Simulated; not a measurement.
A first try at a check of forces and pressure against finite differences of SrCl2 (distorted cell), using the program through its Python package.

At the Python prompt:
```pycon
>>> from dataclasses import dataclass
>>> import dft as az
>>> import numpy as np
>>> @dataclass(frozen=True)
... class Settings:
...     functional: str = "pbe"
...     filling: str = "cold"
...     width_ev: float = 5.0
...     max_scf: int = 70
...     cutoff: int = 540
...     kgrid: tuple[int, ...] = (4, 4, 4)
...     tolerance: float = 1e-09
...
>>> opts = Settings()
>>> vectors0 = np.array([
...     [-0.01389, 3.49618, 3.42051],
...     [3.52687, 0.00713, 3.39949],
...     [3.54215, 3.49043, -0.00815],
... ])
>>> sites = [
...     ("Sr", (0.01711, 0.98337, 0.99868)),
...     ("Cl", (0.26283, 0.23896, 0.25478)),
...     ("Cl", (0.75868, 0.72834, 0.75832)),
... ]
>>> def make_crystal(cell):
...     crystal = az.Crystal(lattice=az.Lattice.of(cell))
...     for symbol, position in sites:
...         crystal = crystal.atom(symbol, position)
...     return crystal
...
>>> def solve(crystal):
...     return (
...         crystal.calculation()
...         .functional(opts.functional)
...         .occupations(opts.filling, width=opts.width_ev)
...         .scf(max_iterations=opts.max_scf)
...         .basis(opts.cutoff, xc_grid=2)
...         .kpoints(*opts.kgrid)
...         .scf(tolerance=opts.tolerance)
...         .forces()
...         .stress()
...         .run(threads=1)
...     ).report
...
>>> centre = solve(make_crystal(vectors0))
DeckWarning: output.stress: scf.convergence.dr2_threshold = 1e-9 eV is looser than the 3e-10 eV advised for a printed stress (1e-10 eV for each atom of the cell: 3). What an SCF threshold leaves in a stress goes as its square root, and in the free energy as the threshold itself, and one threshold admits the most on a [...]
>>> start = make_crystal(vectors0)
>>> # central difference: F = -(E(+h) - E(-h)) / 2h
>>> print(f"force on atom 0 along z: analytic {centre['forces_ev_ang'][0][2]:.4f} eV/A")
force on atom 0 along z: analytic -0.0558 eV/A
>>> for h in (0.005, 0.02):
...     shift = np.eye(3)[2] * h @ np.linalg.inv(vectors0)
...     plus, minus = (solve(start.move(0, to=np.array(sites[0][1]) + sign * shift))["lagrangian_ev"] for sign in (1, -1))
...     print(f"  step {h} A: numerical {-(plus - minus) / (2 * h):.4f} eV/A")
...
  step 0.005 A: numerical -0.0558 eV/A
  step 0.02 A: numerical -0.0558 eV/A
>>> # P = -dF/dV; the difference feels the change of the plane-wave count with the cell
>>> volume = abs(np.linalg.det(vectors0))
>>> larger, smaller = (solve(make_crystal(vectors0 * (1 + sign * 0.005) ** (1 / 3)))["lagrangian_ev"] for sign in (1, -1))
>>> numerical = -(larger - smaller) / (0.01 * volume) * 160.21766
>>> print(f"pressure: analytic {np.trace(centre['stress_gpa']) / 3:.3f}, numerical {numerical:.3f} GPa")
pressure: analytic 3.050, numerical 3.051 GPa
```

The session ran to its end, but the result can't be trusted. Why?

The fault: the smearing width is far too large. The change:

```diff
--- before
+++ after
@@
     functional: str = "pbe"
-    filling: str = "cold"
-    width_ev: float = 5.0
+    filling: str = "fixed"
     max_scf: int = 70
@@
         .functional(opts.functional)
-        .occupations(opts.filling, width=opts.width_ev)
+        .occupations(opts.filling)
         .scf(max_iterations=opts.max_scf)
```

Typed at the interpreter:
```pycon
[earlier lines as before]
>>> @dataclass(frozen=True)
... class Settings:
...     functional: str = "pbe"
...     filling: str = "fixed"
...     max_scf: int = 70
...     cutoff: int = 540
...     kgrid: tuple[int, ...] = (4, 4, 4)
...     tolerance: float = 1e-09
...
>>> opts = Settings()
>>> vectors0 = np.array([
...     [-0.01389, 3.49618, 3.42051],
...     [3.52687, 0.00713, 3.39949],
...     [3.54215, 3.49043, -0.00815],
... ])
>>> sites = [
...     ("Sr", (0.01711, 0.98337, 0.99868)),
...     ("Cl", (0.26283, 0.23896, 0.25478)),
...     ("Cl", (0.75868, 0.72834, 0.75832)),
... ]
>>> def make_crystal(cell):
...     crystal = az.Crystal(lattice=az.Lattice.of(cell))
...     for symbol, position in sites:
...         crystal = crystal.atom(symbol, position)
...     return crystal
...
>>> def solve(crystal):
...     return (
...         crystal.calculation()
...         .functional(opts.functional)
...         .occupations(opts.filling)
...         .scf(max_iterations=opts.max_scf)
...         .basis(opts.cutoff, xc_grid=2)
...         .kpoints(*opts.kgrid)
...         .scf(tolerance=opts.tolerance)
...         .forces()
...         .stress()
...         .run(threads=1)
...     ).report
...
>>> centre = solve(make_crystal(vectors0))
DeckWarning: output.stress: scf.convergence.dr2_threshold = 1e-9 eV is looser than the 3e-10 eV advised for a printed stress (1e-10 eV for each atom of the cell: 3). What an SCF threshold leaves in a stress goes as its square root, and in the free energy as the threshold itself, and one threshold admits the most on a small cell: of the crystals measured, under no hybrid functional and no lock of [...]
>>> start = make_crystal(vectors0)
>>> # central difference: F = -(E(+h) - E(-h)) / 2h
>>> print(f"force on atom 0 along z: analytic {centre['forces_ev_ang'][0][2]:.4f} eV/A")
force on atom 0 along z: analytic -0.0539 eV/A
>>> for h in (0.005, 0.02):
...     shift = np.eye(3)[2] * h @ np.linalg.inv(vectors0)
...     plus, minus = (solve(start.move(0, to=np.array(sites[0][1]) + sign * shift))["lagrangian_ev"] for sign in (1, -1))
...     print(f"  step {h} A: numerical {-(plus - minus) / (2 * h):.4f} eV/A")
...
  step 0.005 A: numerical -0.0539 eV/A
  step 0.02 A: numerical -0.0539 eV/A
>>> # P = -dF/dV; the difference feels the change of the plane-wave count with the cell
>>> volume = abs(np.linalg.det(vectors0))
>>> larger, smaller = (solve(make_crystal(vectors0 * (1 + sign * 0.005) ** (1 / 3)))["lagrangian_ev"] for sign in (1, -1))
>>> numerical = -(larger - smaller) / (0.01 * volume) * 160.21766
>>> print(f"pressure: analytic {np.trace(centre['stress_gpa']) / 3:.3f}, numerical {numerical:.3f} GPa")
pressure: analytic 1.270, numerical 1.271 GPa
```

Caveats:
- Pressure is positive in compression.
- The cell is a database structure, distorted on purpose.
- Warnings are shown shortened and without file and line.
- The central difference errs as the square of the step, so the shorter step is the fairer test; what remains comes from the finite grid and the SCF threshold.
- Timing: 44 s on 1 thread of Arm Neoverse V1 (shared host), peak memory 0.42 GiB.
